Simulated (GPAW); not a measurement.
# TaRu (P4/mmm) in GPAW: convergence with convergence criteria

Aim: find how far convergence criteria must go before the results for TaRu settle, at LDA. This setting moves, with any that are tied to it; all else stays.

Everything below comes from runs of GPAW 26.7.0. Logs are shortened: lines on timing, memory, paths and dates and some standing lists are left out, and cuts for length are marked. The log counts tension as positive stress, the text compression.

### Step 1. The crystal as given

Symmetry: P4/mmm, No. 123, tetragonal system. Conventional cell: a = 3.053 Å, b = 3.053 Å, c = 3.389 Å, α = 90.00°, β = 90.00°, γ = 90.00°. Ta (site symmetry 4/mmm) has 8 Ru at 2.74 Å and 4 Ta at 3.05 Å as nearest neighbours. Ru (site symmetry 4/mmm) has 8 Ta at 2.74 Å and 4 Ru at 3.05 Å as nearest neighbours.

### Step 2. With convergence criteria density=0.001 energy=0.01 eigenstates=0.0001

Contents of run.py:

```python
from ase.dft.bandgap import bandgap
from ase.io import read, write
from ase.units import GPa
from gpaw import GPAW, PW

atoms = read('POSCAR')

calc = GPAW(mode=PW(600),
            xc='LDA',
            kpts={'size': (7, 7, 6), 'gamma': True},
            occupations={'name': 'fermi-dirac', 'width': 0.05},
            nbands=28,
            convergence={'density': 0.001, 'energy': 0.01, 'eigenstates': 0.0001},
            maxiter=100,
            txt='gpaw.txt')
atoms.calc = calc
energy = atoms.get_potential_energy()
forces = atoms.get_forces()
stress = atoms.get_stress()
calc.write('gs.gpw')
write('result.traj', atoms)
print(f'Energy: {energy:.6f} eV')
print('Forces (eV/A):')
print(forces.round(4))
print('Stress (GPa):', (stress / GPa).round(3))
print('Fermi level:', round(calc.get_fermi_level(), 4), 'eV')
print(f'Gap: {bandgap(calc)[0]:.4f} eV, direct: {bandgap(calc, direct=True)[0]:.4f} eV')
```

Contents of POSCAR:

```
TaRu
1.0
    3.0530000000      0.0000000000      0.0000000000
    0.0000000000      3.0530000000      0.0000000000
    0.0000000000      0.0000000000      3.3890000000
Ta Ru
1 1
Direct
    0.5000000000      0.5000000000      0.5000000000
    0.0000000000      0.0000000000      0.0000000000
```

Potentials or basis: the program's PAW data sets (release 1.2.1) made for this functional, pw.

Run with:

```console
OMP_NUM_THREADS=1 python run.py
```

gpaw.txt:

```text
__  _  _
 | _ |_)|_||  |
 |__||  | ||/\| - 26.7.0

Input parameters:
  mode=PW(ecut=600.0),
  convergence={'density': 0.001, 'energy': 0.01, 'eigenstates': 0.0001},
  kpts=MonkhorstPack(size=(7, 7, 6), gamma=True),
  maxiter=100,
  nbands=28,
  occupations=Occupations(name='fermi-dirac', width=0.05),
  xc=XC(name='LDA')

Diagonalizing LCAO Hamiltonian
Converting LCAO to pw mode
   .-------.
  /|       |
 * |       |
 | |  Ta   |
 | .-------.
 |/       /
 Ru------*

Atoms  # Å, Bohr magnetons
|   | symbol |        x |        y |        z |    initial magnetic moments |
|---|--------|----------|----------|----------|-----------------------------|
| 0 |     Ta | 1.526500 | 1.526500 | 1.694500 | ( 0.0000,  0.0000,  0.0000) |
| 1 |     Ru | 0.000000 | 0.000000 | 0.000000 | ( 0.0000,  0.0000,  0.0000) |

Unit cell  # Å
| periodic |        x |        y |        z |  lengths |    angles |
|----------|----------|----------|----------|----------|-----------|
|      yes | 3.053000 | 0.000000 | 0.000000 | 3.053000 | 90.000000 |
|      yes | 0.000000 | 3.053000 | 0.000000 | 3.053000 | 90.000000 |
|      yes | 0.000000 | 0.000000 | 3.389000 | 3.389000 | 90.000000 |

Number of symmetries: 16
Symmetry operations  # r_c * U_cc + t_c -> r_c
|    | kind |            matrix            |
|----|------|------------------------------|
|  0 |  E   |  1, 0, 0,  0, 1, 0,  0, 0, 1 |
|  1 |  σ   |  1, 0, 0,  0, 1, 0,  0, 0,-1 |
|  2 |  σ   |  1, 0, 0,  0,-1, 0,  0, 0, 1 |
|  3 |  C2  |  1, 0, 0,  0,-1, 0,  0, 0,-1 |
|  4 |  σ   |  0, 1, 0,  1, 0, 0,  0, 0, 1 |
|  5 |  C2  |  0, 1, 0,  1, 0, 0,  0, 0,-1 |
|  6 |  C4  |  0, 1, 0, -1, 0, 0,  0, 0, 1 |
|  7 |  S4  |  0, 1, 0, -1, 0, 0,  0, 0,-1 |
|  8 |  C4  |  0,-1, 0,  1, 0, 0,  0, 0, 1 |
|  9 |  S4  |  0,-1, 0,  1, 0, 0,  0, 0,-1 |
| 10 |  σ   |  0,-1, 0, -1, 0, 0,  0, 0, 1 |
| 11 |  C2  |  0,-1, 0, -1, 0, 0,  0, 0,-1 |
| 12 |  σ   | -1, 0, 0,  0, 1, 0,  0, 0, 1 |
| 13 |  C2  | -1, 0, 0,  0, 1, 0,  0, 0,-1 |
| 14 |  C2  | -1, 0, 0,  0,-1, 0,  0, 0, 1 |
| 15 |  i   | -1, 0, 0,  0,-1, 0,  0, 0,-1 |

BZ-sampling:
  Number of BZ points: 294
  Number of IBZ points: 40

  Monkhorst-Pack size: [7, 7, 6]
  Monkhorst-Pack shift: [0.0, 0.0, 0.08333333333333333]

K-points  # in reciprocal-cell coordinates
|     |                                coordinates |     weight |
|-----|--------------------------------------------|------------|
|   0 | (  0.00000000,   0.00000000,   0.00000000) | 0.00340136 |
|   1 | (  0.00000000,   0.00000000,   0.16666667) | 0.00680272 |
|   2 | (  0.00000000,   0.00000000,   0.33333333) | 0.00680272 |
|   3 | (  0.00000000,   0.00000000,   0.50000000) | 0.00340136 |
|   4 | (  0.14285714,   0.00000000,   0.00000000) | 0.01360544 |
|   5 | (  0.14285714,   0.00000000,   0.16666667) | 0.02721088 |
|   6 | (  0.14285714,   0.00000000,   0.33333333) | 0.02721088 |
|   7 | (  0.14285714,   0.00000000,   0.50000000) | 0.01360544 |
|   8 | (  0.14285714,   0.14285714,   0.00000000) | 0.01360544 |
|   9 | (  0.14285714,   0.14285714,   0.16666667) | 0.02721088 |
| ... |                                            |            |
|  39 | (  0.42857143,   0.42857143,   0.50000000) | 0.01360544 |

Plane wave coefficients: 1071
Cutoff: 600.0 eV

Spin-components: 1 (collinear spins)
Bands:           28
Projectors:      12
Spin-degeneracy: 2
Datatype:        complex128

Parallelization:
  kpt:    1
  domain: 1
  band:   1

Density:
  Valence electrons: 29.0
  Components: 1
  Grid points: [18 18 20]
  Charge: 0.0  # |e|

Potential:
  Grid points: [18 18 20]

species:
  Ta:
    name:    Tantalum
    Z:       73.0
    valence: 13
    core:    60
    charge:  0.0  # [|e|]
    compensation charges:
      type: gauss
      rc: 0.42  # [Å]
      lmax: 2
    cutoffs:
      filter: 2.36  # [Å]
      core: 3.45  # [Å]
    projectors
    | kind |    occ | energy [eV] | rcut [Å] |
    |------|--------|-------------|----------|
    |   5s |  2.000 |     -72.979 |    1.365 |
    |   6s |  2.000 |      -5.599 |    1.365 |
    |   5p |  6.000 |     -39.590 |    1.349 |
    |   6p |  0.000 |      -1.483 |    1.349 |
    |   5d |  3.000 |      -3.794 |    1.307 |
    |    d |        |      23.417 |    1.307 |

    Using partial waves for Ta as LCAO basis

  Ru:
    name:    Ruthenium
    Z:       44.0
    valence: 16
    core:    28
    charge:  0.0  # [|e|]
    compensation charges:
      type: gauss
      rc: 0.39  # [Å]
      lmax: 2
    cutoffs:
      filter: 2.16  # [Å]
      core: 1.30  # [Å]
    projectors
    | kind |    occ | energy [eV] | rcut [Å] |
    |------|--------|-------------|----------|
    |   4s |  2.000 |     -76.385 |    1.281 |
    |   5s |  1.000 |      -4.507 |    1.281 |
    |   4p |  6.000 |     -46.536 |    1.286 |
    |   5p |  0.000 |      -1.033 |    1.286 |
    |   4d |  7.000 |      -5.402 |    1.254 |
    |    d |        |      21.810 |    1.254 |

    Using partial waves for Ru as LCAO basis

Reference energy: -547045.734537  # eV

eigensolver:
  PPCG
  Converge bands: occupied
  niter=2

density mixing:
  MSR1-Mixer
  Pratt-step length: 0.05
  Maximum mixing coefficient: 0.75
  Old densities: 10
  SVD Regularization: 0.005
  Good broyden scale: 1.0
  Trust region scale: 1.0
  Backstep threshold: 4.0
  History deletion threshold: 6.0
  Fourier metric: weight=20.0, sigma=0.015

occupation numbers:
  Fermi-Dirac:
    width: 0.0500  # eV

poisson solver:
  ecut: 4800.0  # eV

xc functional:
  name: None

convergence criteria:
- Maximum integral of absolute [dens]ity change: 0.001 electrons / valence electron
- Maximum [total energy] change in last 3 cyles: 0.01 eV / valence electron
- Maximum integral of absolute [eigenst]ate change: 0.0001 eV^2 / valence electron
maximum number of iterations: 100

SCF iterations
|iter     | |      energy | eigst |  dens |
|---------|-|-------------|-------|-------|
|iter:   1| |  -23.761500 | +0.12 |       |
|iter:   2| |  -23.329466 | -2.65 | -1.09 |
|iter:   3| |  -22.624219 | -2.12 | -1.17 |
|iter:   4| |  -22.453616 | -2.36 | -1.48 |
|iter:   5| |  -22.451739c| -4.15c| -2.12 |
|iter:   6| |  -22.451709c| -4.47c| -2.41 |
|iter:   7| |  -22.451719c| -5.63c| -3.70c|

Converged in 7 steps
Energy contributions relative to reference atoms: (reference = -547045.734537)

Energy contributions:
  Kinetic:          -0.218012
  Coulomb:          -4.896273
  Zero:             -0.428693
  External:          0.000000
  Xc:              -16.901909
  Entropy:          -0.013664
  Spinorbit:         0.000000
  ----------------------------
  Free energy:     -22.458551
  Extrapolated:    -22.451719

dipole moment: (-10.706545, -10.706545, -11.884861)  # |e|*Ang

Fermi level: 12.928
Eigenvalues  # (at kpt = [0.000, 0.000, 0.000])
| band index |      eig [eV] | occ [0-2] |
|------------|---------------|-----------|
|          0 |       -59.881 |     2.000 |
|        ... |               |           |
|          6 |       -21.815 |     2.000 |
|          7 |       -21.815 |     2.000 |
|          8 |         4.273 |     2.000 |
|          9 |         7.061 |     2.000 |
|         10 |         7.291 |     2.000 |
|         11 |        10.536 |     2.000 |
[... 8 lines left out ...]
|         20 |        22.262 |     0.000 |
|         21 |        22.262 |     0.000 |
|        ... |               |           |
|         27 |        34.082 |     0.000 |

No gap
No difference between direct/indirect transitions

Forces  # eV/Ang
|        x |        y |       z |
|----------|----------|---------|
| -0.00000 | -0.00000 | 0.00000 |  # Ta   0
|  0.00000 |  0.00000 | 0.00000 |  # Ru   1

Stress tensor  # eV/Ang^3
|        x |        y |        z |
|----------|----------|----------|
| 0.069308 | 0.000000 | 0.000000 |
| 0.000000 | 0.069308 | 0.000000 |
| 0.000000 | 0.000000 | 0.080015 |

# Writing to gs.gpw (mode='')
```

Run time: 18 s. Hardware: 1 thread of Arm Neoverse V1, shared host; peak memory 0.16 GiB.

What came out:

* Free energy: -22.4586 eV
* Pressure: -11.7 GPa
* Band gap on the k mesh: none (metal or under the smearing width)

### Step 3. With convergence criteria default

run.py, as its differences from that of step 2:

```diff
@@ -12,3 +12,2 @@
             nbands=28,
-            convergence={'density': 0.001, 'energy': 0.01, 'eigenstates': 0.0001},
             maxiter=100,
```

POSCAR is that of step 2.

Potentials or basis: the program's PAW data sets (release 1.2.1) made for this functional, pw.

Run with:

```console
OMP_NUM_THREADS=1 python run.py
```

Wall time 20 s (1 thread of Arm Neoverse V1, shared host); peak memory 0.16 GiB.

Results (log left out):

* Free energy: -22.4586 eV
* Pressure: -11.6 GPa
* Band gap on the k mesh: none (metal or under the smearing width)

### Step 4. With convergence criteria density=1e-05 energy=1e-05

run.py, as its differences from that of step 3:

```diff
@@ -12,2 +12,3 @@
             nbands=28,
+            convergence={'density': 1e-05, 'energy': 1e-05},
             maxiter=100,
```

POSCAR is that of step 3.

Run with:

```console
OMP_NUM_THREADS=1 python run.py
```

Run time: 22 s. Hardware: 1 thread of Arm Neoverse V1, shared host; peak memory 0.16 GiB.

Results (log left out):

- Free energy: -22.4586 eV
- Pressure: -11.6 GPa
- Band gap on the k mesh: none (metal or under the smearing width)

### Step 5. With convergence criteria density=1e-05 forces=0.0001

run.py, as its differences from that of step 4:

```diff
@@ -12,3 +12,3 @@
             nbands=28,
-            convergence={'density': 1e-05, 'energy': 1e-05},
+            convergence={'density': 1e-05, 'forces': 0.0001},
             maxiter=100,
```

POSCAR is that of step 4.

Run with:

```console
OMP_NUM_THREADS=1 python run.py
```

It took 24 s on 1 thread of Arm Neoverse V1, shared host; peak memory 0.16 GiB.

Results (log left out):

```yaml
Free_energy: -22.4586 eV
Pressure: -11.6 GPa
Band_gap_on_the_k_mesh: none (metal or under the smearing width)
```

### Step 6. With convergence criteria density=1e-06 energy=1e-06 eigenstates=1e-10

run.py, as its differences from that of step 5:

```diff
@@ -12,3 +12,3 @@
             nbands=28,
-            convergence={'density': 1e-05, 'forces': 0.0001},
+            convergence={'density': 1e-06, 'energy': 1e-06, 'eigenstates': 1e-10},
             maxiter=100,
```

POSCAR is that of step 5.

Potentials or basis: the program's PAW data sets (release 1.2.1) made for this functional, pw.

Run with:

```console
OMP_NUM_THREADS=1 python run.py
```

It took 25 s on 1 thread of Arm Neoverse V1, shared host; peak memory 0.16 GiB.

It converged, with:

- Free energy: -22.4586 eV
- Pressure: -11.6 GPa
- Band gap on the k mesh: none (metal or under the smearing width)

### Step 7. Summary

```
                        convergence criteria  energy less the tightest run, at zero smearing (meV/atom)  pressure (GPa)  SCF cycles  CPU time (s)  peak memory (GiB)
density=0.001 energy=0.01 eigenstates=0.0001                                                       0.00          -11.68           7            18               0.16
                                     default                                                       0.00          -11.61           8            20               0.16
                  density=1e-05 energy=1e-05                                                       0.00          -11.58          10            22               0.16
                 density=1e-05 forces=0.0001                                                       0.00          -11.58          11            24               0.16
density=1e-06 energy=1e-06 eigenstates=1e-10                                                       0.00          -11.58          11            25               0.16
```

Against the tightest run, the energy stays within 1 meV/atom from density=0.001 energy=0.01 eigenstates=0.0001 on; the pressure stays within 0.1 GPa from density=0.001 energy=0.01 eigenstates=0.0001 on. The tightest run that finished is the yardstick and may itself not be fully converged.
